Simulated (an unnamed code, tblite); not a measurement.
## A script for YHSe (GFN2-xTB)

These are simulated results from tblite 0.8.0, not measurements. The cell began as a database structure and was relaxed with r2SCAN in plane waves (unnamed code). It may be hypothetical. All runs are without spin polarisation.

The symmetry is P-6m2 (No. 187, hexagonal); a = 3.839 Å, c = 3.919 Å in the conventional setting, 16.67 Å³ an atom. Y has 3 H at 2.22 Å and 6 Se at 2.96 Å; H has 3 Y at 2.22 Å and 6 Se at 2.96 Å; Se has 6 Y at 2.96 Å and 6 H at 2.96 Å.

tblite solves periodic systems at the zone centre alone, so the script builds a cluster of 3×3×3 conventional cells (81 atoms), which folds in a coarse mesh of k points.

The script, run.py:

```python
import json
from ase import Atoms
from ase.build import make_supercell
from ase.units import Bohr, GPa, Hartree
from tblite.interface import Calculator

atoms = Atoms(['Y', 'H', 'Se'],
              cell=[[3.83893, 0.0, 0.0], [-1.919465, 3.324611, -0.0], [0.0, 0.0, 3.918751]],
              scaled_positions=[[-0.0, -0.0, -0.0], [0.333333, 0.666667, 0.0], [0.666667, 0.333333, 0.5]],
              pbc=True)
cluster = make_supercell(atoms, [[3, 0, 0], [0, 3, 0], [0, 0, 3]])
calc = Calculator('GFN2-xTB', cluster.numbers, cluster.positions / Bohr, lattice=cluster.cell[:] / Bohr, periodic=cluster.pbc)
calc.set('temperature', 0.02 / Hartree)
calc.set('max-iter', 150)
res = calc.singlepoint()
levels = res.get('orbital-energies') * Hartree
nv = round(res.get('orbital-occupations').sum() / 2)
cells = len(cluster) // len(atoms)
out = {'energy_per_cell': res.get('energy') * Hartree / cells, 'homo': levels[nv - 1], 'lumo': levels[nv],
       'stress': (-res.get('virial') * Hartree / cluster.get_volume() / GPa).tolist(), 'charges': res.get('charges')[:len(atoms)].tolist(), 'electrons': 2 * nv / cells}
json.dump(out, open('results.json', 'w'))
for key, value in out.items():
    print(key, value)
```

Command: `python run.py`.

What it printed:

```
------------------------------------------------------------
  cycle        total energy    energy error   density error
------------------------------------------------------------
      1     -130.9744769797  -1.3122349E+02   3.6816655E-01
      2     -44.85669478675   8.6117782E+01   8.6718797E-01
      3     -131.9793540731  -8.7122659E+01   2.9375053E-01
      4     -133.8653602912  -1.8860062E+00   2.3388140E-01
      5     -134.0754408532  -2.1008056E-01   2.2142697E-01
      6     -135.1370896865  -1.0616488E+00   1.6421258E-01
      7     -135.6666743971  -5.2958471E-01   1.2655250E-01
      8     -136.1446531221  -4.7797872E-01   7.7538810E-02
      9     -136.3994981775  -2.5484506E-01   2.9868804E-02
     10     -136.3883970638   1.1101114E-02   3.3114946E-02
     11     -136.4338710540  -4.5473990E-02   1.4808177E-02
     12     -136.4342772454  -4.0619136E-04   1.4239407E-02
     13     -136.4356487361  -1.3714907E-03   1.3936205E-02
     14     -136.3896655505   4.5983186E-02   2.9729461E-02
     15     -136.3927205044  -3.0549539E-03   2.8736802E-02
     16     -136.4310858205  -3.8365316E-02   1.2322660E-02
     17     -136.4377776748  -6.6918543E-03   2.6446528E-03
     18     -136.4377857021  -8.0272623E-06   1.6027011E-03
     19     -136.4377699153   1.5786761E-05   1.6788965E-03
     20     -136.4371695317   6.0038361E-04   3.5174778E-03
     21     -136.4376727476  -5.0321591E-04   2.6286218E-03
     22     -136.4377672732  -9.4525517E-05   2.1614211E-03
     23     -136.4378591664  -9.1893246E-05   2.2766819E-03
     24     -136.4378889182  -2.9751808E-05   1.8741965E-03
     25     -136.4379079670  -1.9048774E-05   8.4001222E-04
     26     -136.4379088944  -9.2742118E-07   5.7739129E-04
     27     -136.4379090845  -1.9005853E-07   5.4398980E-04
     28     -136.4379074555   1.6289189E-06   4.6110988E-04
     29     -136.4379095416  -2.0860962E-06   3.1761129E-04
     30     -136.4379098971  -3.5547535E-07   2.8252496E-04
     31     -136.4379097891   1.0803905E-07   2.8695388E-04
     32     -136.4379104089  -6.1985503E-07   1.5656128E-04
     33     -136.4379100151   3.9380305E-07   1.5246588E-04
     34     -136.4379069632   3.0519510E-06   2.7545180E-04
     35     -136.4379103351  -3.3719430E-06   1.1894528E-04
     36     -136.4379104300  -9.4857455E-08   1.0391615E-04
     37     -136.4379104250   5.0233098E-09   1.0964383E-04
     38     -136.4379102711   1.5381713E-07   8.2821367E-05
     39     -136.4379100793   1.9187001E-07   1.0233576E-04
     40     -136.4379099274   1.5184554E-07   1.1490313E-04
     41     -136.4379102080  -2.8055007E-07   9.0628237E-05
     42     -136.4379102774  -6.9408372E-08   8.5159279E-05
     43     -136.4379104000  -1.2260185E-07   6.6777121E-05
     44     -136.4379104820  -8.2043471E-08   4.0233348E-05
     45     -136.4379104735   8.4814076E-09   4.1184109E-05
     46     -136.4379104801  -6.5797394E-09   3.2341382E-05
     47     -136.4379104812  -1.1195596E-09   2.9709496E-05
     48     -136.4379104828  -1.5352839E-09   2.8874821E-05
     49     -136.4379104692   1.3552750E-08   2.2708697E-05
     50     -136.4379104833  -1.4027194E-08   1.2989990E-05
------------------------------------------------------------

energy_per_cell -137.50609816732975
homo -8.906176744039238
lumo -8.65482794078729
stress [[7.137121827995482, -5.040771432093795e-05, -2.139198321078209e-06], [-5.040771432098686e-05, 7.137053832267043, -3.6738293883199546e-06], [-2.13919832117451e-06, -3.673829388325719e-06, 5.867922179608021]]
charges [0.6445265045226513, -0.29334673025852487, -0.3512068027737429]
electrons 10.0
```

The cycle table is in hartree for the whole cluster, and the lines after it are in eV (the energy for one cell). The printed stress is in GPa and positive in compression, and the pressure is its mean diagonal.

GFN2-xTB gives a gap of 0.25 eV. On the same cell, plane-wave PBE (unnamed code, 12×12×6 k points and the special points) gives a gap of 1.56 eV and r2SCAN a gap of 2.07 eV; on shared hosts these took about 7.6 and 18 core-seconds on the 3-atom cell. Semilocal gaps usually lie below measured ones. xTB was fitted to molecules, so gaps, charges and pressures of solids can be far off, and the gap also depends on the size of the cluster.

The same script was run on cells scaled at fixed shape and fractional coordinates:

```tsv
volume (Å³/atom)	energy (meV/atom)	pressure (GPa, positive in compression)	gap (eV)
14.67	77.3	3.03	0.32
15.67	42.6	6.75	0.27
16.67	0.0	6.71	0.25
17.67	-37.6	5.29	0.25
18.67	-65.9	3.69	0.26
```

The minimum lies beyond the largest of these volumes.

xTB was fitted mostly to molecules, and a small cluster samples few k points, so gaps, pressures and kinks along a curve can be far from a solid's.

The runs are scalar-relativistic, without spin-orbit coupling.
